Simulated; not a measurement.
## Stationary points along a deformation path in Sc$_{2}$CCl$_{2}$

Level of theory: DFT PBE+D3(BJ), scalar-relativistic, plane waves, PAW. The runs took a 420 eV cutoff, a Γ-centred 12×12×4 mesh and Gaussian smearing (0.05 eV). No spin polarisation. Energies are free energies at this smearing, counted from the undisturbed cell; pressure is positive in compression.

The undisturbed cell (as given, not relaxed at this level; it stands at -1.8 GPa, and it needn't be the usual structure):

```
Sc C Cl
1.0
     3.44393    0.00000    0.00000
    -1.72196    2.98253    0.00000
     0.00000    0.00000   10.07122
Sc C Cl
2 1 2
Direct
  0.66667 0.33333 0.62214
  0.33333 0.66667 0.37786
  0.00000 0.00000 0.50000
  0.66667 0.33333 0.21250
  0.33333 0.66667 0.78750
```

At fixed volume and fractional coordinates, lengths along (0.000, 0.000, 1.000) are scaled against those across it; ρ is that ratio over its starting value. V = 20.690 Å³/atom. Δσ is the stress along the axis less the mean stress across it (compression positive).

| ρ | ΔE (meV/atom) | Δσ (GPa) | space group |
| --- | --- | --- | --- |
| 0.850 | 119.1 | 15.19 | P-3m1 |
| 0.920 | 35.4 | 9.04 | P-3m1 |
| 1.000 | 0.0 | 0.50 | P-3m1 |
| 1.100 | 44.0 | -11.63 | P-3m1 |
| 1.200 | 178.7 | -24.54 | P-3m1 |

Task: How does the stress give the slope of the energy, and where is the energy stationary?

Result: Along the path d ln(length) is 2/3 d ln ρ on the axis and −1/3 d ln ρ across it, so dE/d ln ρ = −(2/3) V Δσ: the energy falls with ρ where Δσ is positive. Δσ vanishes or changes sign between ρ = 1.000 and 1.100, a minimum (near 1.00 by linear interpolation). Pairs of stationary points between two samples would go unseen, and could change a minimum read from distant neighbours into a maximum.

Task: Integrate that slope from ρ = 1 to 1.200 by the trapezoid rule.

Result: With V/N in Å³ and 1 eV/Å³ = 160.2 GPa the slopes at ρ = 1.000, 1.100, 1.200 are -43, 1001, 2112 meV/atom per unit of ln ρ. The steps add 45.7 + 135.5 = 181.1 meV/atom, against 178.7 from the energies; the trapezoid rule misses the curvature of the slope within each step.

Forces appear on the atoms along this scan, and letting them relax would lower the energy and soften the response.

Run times: 5 of the runs behind this (PBE+D3(BJ) single point; inputs of 5 atoms) took 7.2 to 8.1 s of wall time each (median 7.5 s), on one thread (processor not recorded). Launch command: `dft run input.yaml --threads 1 --pin off --max-ram 1228MiB --backend cpu --events-out ev --progress --plain --runs-dir out`. The program was a development build.
